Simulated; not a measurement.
**GaGeTe: relaxation of cell and atoms with r2SCAN**

The system is GaGeTe.

```
Te Ge Ga
1.0
     2.03608    1.17553   12.00491
    -2.03608    1.17553   12.00491
     0.00000   -2.35107   12.00491
Te Ge Ga
2 2 2
Direct
  0.88637 0.88637 0.88637
  0.11363 0.11363 0.11363
  0.67776 0.67776 0.67776
  0.32224 0.32224 0.32224
  0.74541 0.74541 0.74541
  0.25459 0.25459 0.25459
```

The cell is a database's computed one.

```yaml
Program: an electronic-structure code
Task: relaxation of cell and atoms
Functional: r2SCAN
Potentials_or_basis: built-in PAW
Cutoff: "500 eV (not typed: the program's choice for these potentials)"
k_mesh: 8 × 8 × 8
Occupations: fermi-dirac, width 0.05 eV
Spin: no spin polarisation
```

- Relaxed volume: 28.69 Å³/atom
- Relaxed cell: a = 12.229 Å, b = 12.229 Å, c = 12.229 Å, α = 19.16°, β = 19.16°, γ = 19.16°
- Space group after relaxing (to 0.05 Å): R-3m (No. 166)
- Energy gained by relaxing: 0.0 meV/atom
- Ionic steps: 4
- Pressure after relaxing: 0.0 GPa
- Band gap on the k mesh: 0.60 eV, direct

Forces in eV/Å, atoms in the order of the input:
```
Te   0.000  0.000  0.002
Te   0.000  0.000 -0.002
Ge   0.000  0.000  0.003
Ge   0.000  0.000 -0.003
Ga   0.000  0.000  0.000
Ga   0.000  0.000  0.000
```

Final structure:
```
Te Ge Ga
1.0
     2.03484    1.17482   12.00150
    -2.03484    1.17482   12.00150
     0.00000   -2.34963   12.00150
Te Ge Ga
2 2 2
Direct
  0.88641 0.88641 0.88641
  0.11359 0.11359 0.11359
  0.67774 0.67774 0.67774
  0.32226 0.32226 0.32226
  0.74536 0.74536 0.74536
  0.25464 0.25464 0.25464
```

Levels at points of the mesh, in eV from the valence-band top:
| k point | band 40 | band 41 | band 42 | band 43 | band 44 | band 45 | band 46 | band 47 |
| --- | --- | --- | --- | --- | --- | --- | --- | --- |
| (0.00, 0.00, 0.00) | -1.17 | -0.97 | -0.66 | -0.66 | 0.74 | 1.63 | 1.99 | 2.89 |
| (0.00, 0.00, -0.50) | -2.79 | -2.64 | -1.97 | -1.80 | 1.24 | 1.40 | 1.56 | 2.19 |
| (0.00, -0.50, -0.50) | -2.62 | -2.53 | -2.02 | -1.59 | 0.83 | 1.44 | 1.53 | 2.01 |
| (-0.50, -0.50, -0.50) | -1.25 | -0.64 | -0.64 | 0.00 | 0.60 | 1.24 | 1.97 | 2.90 |

It took 2.3 min on 2 threads of Arm Neoverse V2 (shared host), peak memory 1.1 GiB.

Caveat: the plane-wave basis is chosen anew once the cell has moved, so the energies of steps on either side of that aren't comparable; spin-orbit coupling is left out, which moves the levels of the heavy elements; the PAW data sets come from PBE, with cores solved anew for the run's functional, which leaves a small shift of forces and pressure. A k mesh can miss the band edges.
